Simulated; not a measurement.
ScAg: zone-centre modes under pressure

ScAg, Pm-3m, a = 3.440 Å. The structure is a COD entry; whether it is the stable form wasn't checked. The program: PBE, PAW, 420 eV, Γ-centred 12×12×12 mesh on 2 atoms, Fermi-Dirac smearing 0.15 eV; no spin polarisation. Cell and atoms are relaxed at each pressure with the symmetry kept; optical modes at Γ by linear response, in cm⁻¹, the highest.

| P (GPa) | V (Å³/atom) | ω1 |
| --- | --- | --- |
| 0 | 20.359 | 158.9 |
| 3 | 19.662 | 170.8 |
| 10 | 18.420 | ? |

Task: Get the mode's Grüneisen parameter γ = −d ln ω/d ln V from the other rows and predict the missing frequency.

Result: ln(V/V0) = 0.0000, -0.0348, -0.1001; a line through ln(ω/ω0) of the 2 known rows gives ω1: γ = 2.075, predicted 195.6, computed 193.8. The miss is 0.9 %, or 5 % of the shift under pressure, so a constant γ serves at that level. In a metal these frequencies hang on the mesh and smearing.

Timing: 3 timed runs behind this (PBE phonon) took 30 to 36 s of wall time each, on one thread (processor not recorded). The program was a development build.
